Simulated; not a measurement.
## Stationary points along a deformation path in PbF$_{4}$

Level of theory: DFT r2SCAN, scalar-relativistic, plane waves, PAW. Settings: plane waves to 500 eV, k-mesh 8×8×8 (Γ-centred), Gaussian smearing 0.05 eV. Spin–orbit coupling is left out, which matters for the heavy elements here. No spin polarisation. Energies are free energies at this smearing, counted from the undisturbed cell; pressure is positive in compression.

The starting cell (as given, not relaxed at this level; it stands at 2.3 GPa, and it needn't be the usual structure):

```
Pb F
1.0
    -2.12350    2.12350    4.01500
     2.12350   -2.12350    4.01500
     2.12350    2.12350   -4.01500
Pb F
1 4
Direct
  0.00000 0.00000 0.00000
  0.24500 0.24500 0.00000
  0.75500 0.75500 0.00000
  0.50000 0.00000 0.50000
  0.00000 0.50000 0.50000
```

The cell holds layers and no dispersion correction was added, so their binding is poorly described.

At fixed volume and fractional coordinates, lengths along (0.000, 0.000, 1.000) are scaled against those across it; ρ is that ratio over its starting value. V = 14.484 Å³/atom. Δσ is the stress along the axis less the mean stress across it (compression positive).

```csv
ρ,ΔE (meV/atom),Δσ (GPa),space group
0.800,537.9,91.69,I4/mmm
0.850,262.4,60.07,I4/mmm
0.920,59.0,26.50,I4/mmm
0.960,11.0,11.21,I4/mmm
1.000,0.0,-2.11,I4/mmm
1.050,28.0,-16.73,I4/mmm
1.100,93.3,-29.71,I4/mmm
1.200,309.5,-52.54,I4/mmm
1.300,611.8,-72.52,I4/mmm
```

Question: How does the stress give the slope of the energy, and where is the energy stationary?

Answer: Along the path d ln(length) is 2/3 d ln ρ on the axis and −1/3 d ln ρ across it, so dE/d ln ρ = −(2/3) V Δσ: the energy falls with ρ where Δσ is positive. Δσ vanishes or changes sign between ρ = 0.960 and 1.000, a minimum (near 0.99 by linear interpolation). Pairs of stationary points between two samples would go unseen, and could change a minimum read from distant neighbours into a maximum.

Question: Integrate that slope from ρ = 1 to 0.850 by the trapezoid rule.

Answer: With V/N in Å³ and 1 eV/Å³ = 160.2 GPa the slopes at ρ = 1.000, 0.960, 0.920, 0.850 are 127, -676, -1597, -3620 meV/atom per unit of ln ρ. The steps add 11.2 + 48.4 + 206.4 = 266.0 meV/atom, against 262.4 from the energies; the trapezoid rule misses the curvature of the slope within each step.

Forces appear on the atoms along this scan, and letting them relax would lower the energy and soften the response. The gap closes along the scan, which can put kinks into the curve.

Cost: 9 runs of about 2.3 core-minutes in all, on Arm Neoverse V2 (shared hosts).